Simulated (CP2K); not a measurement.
Set up this calculation in CP2K 2026.2, as the native input.

```yaml
Task: band structure
Functional: BLYP
Potentials_or_basis: LnPP2_POTENTIALS Lu GTH-PBE-q11; GTH_POTENTIALS N GTH-BLYP-q5; TZVP-MOLOPT-GTH, TZVP-MOLOPT-PBE-GTH basis
Density_cutoff: 6123 eV
k_mesh: 9 × 9 × 9
Occupations: fermi-dirac, width 0.05 eV
Spin: no spin polarisation
SCF_solver: diagonalisation with k points
Quickstep_method: GPW
EPS_DEFAULT: 1.0E-9
EPS_SCF: 1.0E-6
MAX_SCF: 100
SCF_GUESS: ATOMIC
k_points_reduced_by_the_point_group: yes
Mesh_centred_on_Gamma: yes
CHOLESKY: OFF
EPS_EIGVAL: 1.0E-7
MIXING_METHOD: BROYDEN_MIXING
MIXING_ALPHA: 0.4
MIXING_BETA_1/bohr: 1.5
NBUFFER: 8
NGRIDS: 5
REL_CUTOFF_Ry: 60
Basis_sets: Lu TZVP-MOLOPT-GTH-q11, N TZVP-MOLOPT-PBE-GTH-q5
Potentials: Lu GTH-PBE-q11 of LnPP2_POTENTIALS, N GTH-BLYP-q5 of GTH_POTENTIALS
ADDED_MOS: "[10]"
Points_a_segment_of_the_path_NPOINTS: 10
Bands_added_on_the_path: 6
CUTOFF_of_the_grids: 450 Ry
```

Crystal: LuN.

```
Lu N
1.0
     3.63030    0.00000    0.00000
     1.81515    3.14393    0.00000
     1.81515    1.04798    2.96413
Lu N
1 1
Cartesian
  0.0000 0.0000 0.0000
  3.6303 2.0960 1.4821
```

The cell isn't the ideal one: volume scaled by 1.25.

These files were run (other wordings do the same):

lun_bands.inp

```
&GLOBAL
  PROJECT lun_bands
  RUN_TYPE ENERGY_FORCE
  PRINT_LEVEL LOW
&END GLOBAL
&FORCE_EVAL
  METHOD QS
  STRESS_TENSOR ANALYTICAL
  &DFT
    BASIS_SET_FILE_NAME BASIS_MOLOPT_LnPP2
    BASIS_SET_FILE_NAME BASIS_MOLOPT_UZH
    POTENTIAL_FILE_NAME LnPP2_POTENTIALS
    &MGRID
      CUTOFF 450
      REL_CUTOFF 60
      NGRIDS 5
    &END MGRID
    &QS
      METHOD GPW
      EPS_DEFAULT 1.0E-9
    &END QS
    &KPOINTS
      SCHEME MONKHORST-PACK 9 9 9
      GAMMA_CENTERED T
      SYMMETRY T
      SYMMETRY_BACKEND SPGLIB
    &END KPOINTS
    &SCF
      SCF_GUESS ATOMIC
      EPS_SCF 1.0E-6
      MAX_SCF 100
      ADDED_MOS 10
      CHOLESKY OFF
      EPS_EIGVAL 1.0E-7
      &DIAGONALIZATION ON
        ALGORITHM STANDARD
      &END DIAGONALIZATION
      &MIXING ON
        METHOD BROYDEN_MIXING
        ALPHA 0.4
        BETA 1.5
        NBUFFER 8
      &END MIXING
      &SMEAR ON
        METHOD FERMI_DIRAC
        ELECTRONIC_TEMPERATURE [K] 580.226
      &END SMEAR
    &END SCF
    &XC
      &XC_FUNCTIONAL BLYP
      &END XC_FUNCTIONAL
    &END XC
    &PRINT
      &KPOINTS ON
      &END KPOINTS
      &MULLIKEN ON
        &EACH
          QS_SCF 0
          GEO_OPT 0
          CELL_OPT 0
          MD 0
        &END EACH
        ADD_LAST NUMERIC
      &END MULLIKEN
      &MO ON
        ENERGIES T
        OCCUPATION_NUMBERS T
        &EACH
          QS_SCF 0
          GEO_OPT 0
          CELL_OPT 0
          MD 0
        &END EACH
        ADD_LAST NUMERIC
      &END MO
      &LOWDIN ON
        &EACH
          QS_SCF 0
          GEO_OPT 0
          CELL_OPT 0
          MD 0
        &END EACH
        ADD_LAST NUMERIC
      &END LOWDIN
      &HIRSHFELD ON
        SHAPE_FUNCTION DENSITY
        &EACH
          QS_SCF 0
          GEO_OPT 0
          CELL_OPT 0
          MD 0
        &END EACH
        ADD_LAST NUMERIC
      &END HIRSHFELD
      &BAND_STRUCTURE
        FILE_NAME bands.bs
        ADDED_MOS 6
        &KPOINT_SET
          UNITS B_VECTOR
          NPOINTS 10
          SPECIAL_POINT GAMMA 0.00000000 0.00000000 0.00000000
          SPECIAL_POINT X 0.50000000 0.00000000 0.50000000
          SPECIAL_POINT W 0.50000000 0.25000000 0.75000000
          SPECIAL_POINT K 0.37500000 0.37500000 0.75000000
          SPECIAL_POINT GAMMA 0.00000000 0.00000000 0.00000000
          SPECIAL_POINT L 0.50000000 0.50000000 0.50000000
          SPECIAL_POINT U 0.62500000 0.25000000 0.62500000
          SPECIAL_POINT W 0.50000000 0.25000000 0.75000000
          SPECIAL_POINT L 0.50000000 0.50000000 0.50000000
          SPECIAL_POINT K 0.37500000 0.37500000 0.75000000
        &END KPOINT_SET
        &KPOINT_SET
          UNITS B_VECTOR
          NPOINTS 10
          SPECIAL_POINT U 0.62500000 0.25000000 0.62500000
          SPECIAL_POINT X 0.50000000 0.00000000 0.50000000
        &END KPOINT_SET
      &END BAND_STRUCTURE
    &END PRINT
  &END DFT
  &SUBSYS
    &CELL
      ABC 3.6302988481 3.6302988481 3.6302988481
      ALPHA_BETA_GAMMA 60.0000000003 60.0000000006 60.0000000008
      PERIODIC XYZ
    &END CELL
    &COORD
      Lu  0.0000000000 0.0000000000 0.0000000000
      N   3.6302988480 2.0959540172 1.4820632986
    &END COORD
    &KIND Lu
      BASIS_SET TZVP-MOLOPT-GTH-q11
      POTENTIAL GTH-PBE-q11
    &END KIND
    &KIND N
      BASIS_SET TZVP-MOLOPT-PBE-GTH-q5
      POTENTIAL GTH-BLYP-q5
      POTENTIAL_FILE_NAME GTH_POTENTIALS
    &END KIND
    &PRINT
      &ATOMIC_COORDINATES ON
      &END ATOMIC_COORDINATES
      &CELL ON
      &END CELL
      &SYMMETRY ON
      &END SYMMETRY
    &END PRINT
  &END SUBSYS
  &PRINT
    &FORCES ON
    &END FORCES
    &STRESS_TENSOR ON
    &END STRESS_TENSOR
  &END PRINT
&END FORCE_EVAL
```

Potentials or basis: LnPP2_POTENTIALS Lu GTH-PBE-q11; GTH_POTENTIALS N GTH-BLYP-q5; TZVP-MOLOPT-GTH, TZVP-MOLOPT-PBE-GTH basis.

Run with:

```console
$ OMP_NUM_THREADS=1 cp2k.psmp -i lun_bands.inp -o lun_bands.out
```

Results of the run:

The pressure is -22.5 GPa, the band gap on the k mesh is 0.93 eV, indirect (least direct gap 1.54 eV) and the band gap along the path is 0.88 eV, indirect (least direct gap 1.48 eV). The mulliken charges are Lu +1.22; N -1.22 e and the hirshfeld charges are Lu +0.52; N -0.52 e.

Caveat: the 4f electrons are frozen in the core; Mulliken charges move with the basis; the potentials were made for another functional, which shifts forces and pressure; spin-orbit coupling is left out, which moves the levels of the heavy elements; the basis of atomic orbitals isn't converged, which shifts pressures, moduli and gaps.

It took 52 s on 1 thread of Arm Neoverse V2 (shared host), peak memory 0.32 GiB.
